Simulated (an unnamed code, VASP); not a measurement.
**MgTe in VASP and in the unnamed code**

```
Mg Te
1.0
     3.97110    0.00000    0.00000
    -1.98555    3.43907    0.00000
     0.00000    0.00000    7.01412
Mg Te
2 2
Direct
  0.00000 0.00000 0.50000
  0.00000 0.00000 0.00000
  0.33333 0.66667 0.25000
  0.66667 0.33333 0.75000
```

Change from the starting cell: strain -0.040 along x and y, +0.040 along z, atoms carried along.

Alike in both runs: task single point; functional LDA; k mesh 9 × 9 × 4; occupations gaussian, width 0.05 eV; no spin polarisation.

```csv
,VASP,unnamed code
version,VASP 6.6.1,unnamed code
potentials or method,"VASP PAW LDA potentials, release 64 (Mg, Te)","scalar-relativistic, plane waves, PAW"
plane-wave cutoff (eV),520,420
valence electrons in the cell,16,52
```

```tsv
	VASP	unnamed code	unnamed code less VASP
gap on the k mesh at the Fermi level (eV)	0.41	0.44	+0.026
least direct gap on the mesh (eV)	2.14	2.11	-0.030
pressure (GPa)	2.3	2.4	+0.11
largest component of the traceless stress (GPa)	4.14	4.13	-0.007
```

The two sets of potentials don't hold the same shells in valence.

Caveats: spin-orbit coupling is left out, which moves the levels of the heavy elements; an odd mesh through Γ misses points on the zone boundary, where band edges often lie.
